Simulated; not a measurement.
The system is BeCo.

```
Co Be
1.0
     2.60600    0.00000    0.00000
     0.00000    2.60600    0.00000
     0.00000    0.00000    2.60600
Co Be
1 1
Direct
  0.50000 0.50000 0.50000
  0.00000 0.00000 0.00000
```

Alike in all runs: program unnamed; functional PBEsol; potentials or basis built-in PAW; cutoff 420 eV (not typed: the program's choice for these potentials); k mesh 10 × 10 × 10; occupations fermi-dirac, width 0.05 eV.

The same cell was started in several ways:

```tsv
start	free energy over the lowest (meV/atom)	net moment (μB)	site or absolute moments (μB)	gap
collinear spin, ferromagnetic start of up to 3.5 μB	0.0	0.45	Co +0.47; Be -0.02	none (metal or under the smearing width)
no spin polarisation	3.5	-	-	none (metal or under the smearing width)
collinear spin, random start of up to 0.4 μB	0.0	-0.45	Co -0.47; Be +0.02	none (metal or under the smearing width)
collinear spin, ferromagnetic start of up to 2 μB	0.0	0.45	Co +0.47; Be -0.02	none (metal or under the smearing width)
```

Allowing spin polarisation gains 3 meV/atom. A still lower state may exist.

Timing: 4 timed runs behind this (PBEsol single point; inputs of 2 atoms) took 0.91 to 1.9 s of wall time each, on 2 threads of Arm Neoverse V2. Launch command: `dft run input.yaml --threads 2 --pin off --max-ram 5632MiB --backend cpu --events-out ev --progress --plain --runs-dir out`. The hosts were shared with other jobs. The program was a development build.
